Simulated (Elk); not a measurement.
Convergence of Sb

```
Sb
1.0
    -1.87134    1.87134    1.87134
     1.87134   -1.87134    1.87134
     1.87134    1.87134   -1.87134
Sb
1
Direct
  0.00000 0.00000 0.00000
```

The cell is the one relaxed in the Materials Project (mp-7761), not relaxed further here; entries there can be hypothetical.

Spin–orbit coupling is left out, though it moves levels of the heavy atoms by tenths of an eV or more.

Sphere radii of the base run: Sb 2.60 bohr.

Method: Elk 11.2.3 with local patches, DFT, PBE, all-electron APW+lo, Dirac cores, scalar-relativistic bands.

Sampling and basis: a Γ-centred 12×12×12 k mesh, Fermi–Dirac smearing of 0.0816 eV, R·Kmax = 8 on the mean sphere radius, lmax = 10, no spin polarisation; no run of a second program bears this one out, and levels, gaps and moments can depend on Elk's basis and start. One setting is then changed at a time.

The energy still moves near the base value, so the base itself isn't converged in absolute energy; differences converge sooner.

| rgkmax | free energy less the base's (meV/atom) | Sb 1s below the Fermi level (eV) | charge in the sphere of Sb (e) | loops | basis size at Γ |
| --- | --- | --- | --- | --- | --- |
| 8.0 (base) | 0.0 | 30281.03 | 48.899 | 16 | 94 |
| 7 | 145 | 30280.99 | 48.894 | 16 | 70 |
| 10 | -52.4 | 30281.04 | 48.900 | 16 | 192 |
| 4.5 | 2860 | 30280.39 | 48.798 | 16 | 28 |
| 5.5 | 1058 | 30280.73 | 48.870 | 16 | 34 |

Timing: 5 timed runs behind this took 15 to 30 s of wall time each (median 16 s), on one thread (processor not recorded).
